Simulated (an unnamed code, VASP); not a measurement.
## One calculation of HgS, two programs

```xyz
6
Lattice="4.1450 0.0000 0.0000 -2.0725 3.5897 0.0000 0.0000 0.0000 9.4960" Properties=species:S:1:pos:R:3 pbc="T T T"
Hg    0.5807    1.0058    0.0000
Hg   -1.4918    2.5838    3.1653
Hg    2.9836    0.0000    6.3307
S     1.0593    1.8347    4.7480
S    -1.0132    1.7550    7.9133
S     2.0265    0.0000    1.5827
```

Measurements of this composition are mostly on another form, of space group No. 152.

Alike in both runs: task single point; functional PBE; k mesh 8 × 8 × 3; occupations fermi-dirac, width 0.05 eV; no spin polarisation.

```csv
,VASP,unnamed code
version,VASP 6.6.1,unnamed code
potentials or method,"VASP PAW PBE potentials, release 64 (Hg, S)",unnamed-code PAW
plane-wave cutoff (eV),520,420
valence electrons in the cell,54,78
```

|  | VASP | unnamed code | unnamed code less VASP |
| --- | --- | --- | --- |
| gap on the k mesh at the Fermi level (eV) | 1.44 | 1.42 | -0.022 |
| least direct gap on the mesh (eV) | 1.47 | 1.45 | -0.017 |
| pressure (GPa) | 4.7 | 4.2 | -0.47 |
| largest component of the traceless stress (GPa) | 0.38 | 0.27 | -0.111 |
| rms of the force components (eV/Å) | 0.171 | 0.137 | -0.0339 |

Atom by atom the forces differ by 0.034 eV/Å (rms over components). The two sets of potentials don't hold the same shells in valence.

Caveats: spin-orbit coupling is left out, which moves the levels of the heavy elements; an odd mesh through Γ misses points on the zone boundary, where band edges often lie (VASP); odd divisions of the mesh miss points on the zone boundary, where band edges often lie, so the gap on the mesh can be too wide (unnamed code). A hybrid or GW would open this gap; PBE tends to underestimate it.

Cost of the runs:

|  | VASP | unnamed code |
| --- | --- | --- |
| wall time | not given | 4.6 s |
| run on | 1 core | 2 threads |
| processor | Intel Xeon 6975P-C (Granite Rapids) | Arm Neoverse V2 |
| launch command | `mpirun -np 1 vasp_std > vasp.out` | `dft run input.yaml --threads 2 --pin off --max-ram 5120MiB --backend cpu --events-out ev --progress --plain --runs-dir out` |

Each run was timed once on a host shared with other jobs, which can slow it. A run may also have computed things that aren't shown. The unnamed code was a development build.
